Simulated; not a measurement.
A plane-wave DFT run (scalar-relativistic PAW potentials unless the input names others): input and command.

```yaml
crystal:
  lattice:
    - [0.0, 2.934307, 2.934307]
    - [2.934307, 0.0, 2.934307]
    - [2.934307, 2.934307, 0.0]
  ATOMS:
    - { symbol: Sn, position: [0.5, 0.5, 0.5] }
    - { symbol: S, position: [0.0, 0.0, 0.0] }
basis:
  ecutwfc: 420
kpoints:
  mp_grid: { grid: [8, 8, 8] }
hamiltonian:
  xc: pbesol
scf:
  occupations: { method: gaussian, width: 0.02 }
  max_iter: 100
output:
  forces: true
  eigenvalues: true
  stress: true
```

```bash
dft run input.yaml --threads 1 --pin off --max-ram 1331MiB --backend cpu --events-out ev --progress --plain --runs-dir out
```

Problem. What is wrong with this input?

Solution. The program refuses it, because of a misspelt key (the key crystal.atoms typed as ATOMS). With the key spelt rightly it is accepted.

Abridged log:
```
Error: YAML parse error: error: line 6 column 3: unknown field `ATOMS`, expected one of checkpoint, saddle_side, structure_sha256, lattice, periodic, space_group, setting, atoms, reduce_to_primitive, conventional_axes, supercell, defects, symmetry, host
 --> <input>:6:3
  |
4 |     - [2.934307, 0.0, 2.934307]
5 |     - [2.934307, 2.934307, 0.0]
6 |   ATOMS:
  |   ^ unknown field `ATOMS`, expected one of checkpoint, saddle_side, structure_sha256, lattice, periodic, space_group, setting, atoms, reduce_to_primitive, conventional_axes, supercell, defects, symmetry, host
7 |     - { symbol: Sn, position: [0.5, 0.5, 0.5] }
8 |     - { symbol: S, position: [0.0, 0.0, 0.0] }
  |
```